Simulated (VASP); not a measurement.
A run of VASP 6.6.1 is set up as follows.

Contents of INCAR:

```
SYSTEM = SbAs
PREC = Accurate ; ENCUT = 520
EDIFF = 1E-7 ; ISMEAR = 0
SIGMA = 0.1 ; LREAL = .FALSE.
LASPH = .TRUE. ; NELM = 100
ALGO = Fast ; ISIF = 2
LWAVE = .FALSE. ; LCHARG = .FALSE.
GGA = PS ; NBANDS = 18
```

KPOINTS

```
Automatic mesh
0
G
  10 10 8
  0 0 0
```

POSCAR

```
SbAs
1.0
    2.8816263039      2.8816263039      0.0000000000
   -2.8816263039      2.8816263039      0.0000000000
    0.0000000000      0.0000000000      5.6479875556
Sb As
2 2
Direct
    0.5000000000      0.5000000000      0.0000000000
    0.0000000000      0.0000000000      0.5000000000
    0.0000000000      0.0000000000      0.0000000000
    0.5000000000      0.5000000000      0.5000000000
```

Potentials or basis: VASP PAW PBE potentials, release 64 (Sb, As).

Launch:

```sh
$ cat potpaw_PBE.64/Sb/POTCAR potpaw_PBE.64/As/POTCAR > POTCAR
$ mpirun -np 1 vasp_std > vasp.out
```

Predict the band gap on the k mesh.

none (metal or under the smearing width).

What does it give for the pressure?

1.8 GPa.

Stress tensor (GPa, compression positive):
```
0.71 0.00 0.00
0.00 0.71 0.00
0.00 0.00 3.98
```

Caveat: the PAW data sets were made with another functional, which shifts forces and pressure a little. The run has no spin-orbit coupling, so splittings on Sb are missing.

The PBEsol single point behind this (4 atoms in its input) took 64 s of wall time on one MPI rank of Intel Xeon 6975P-C (Granite Rapids). The host was shared with other jobs, which can slow a run.
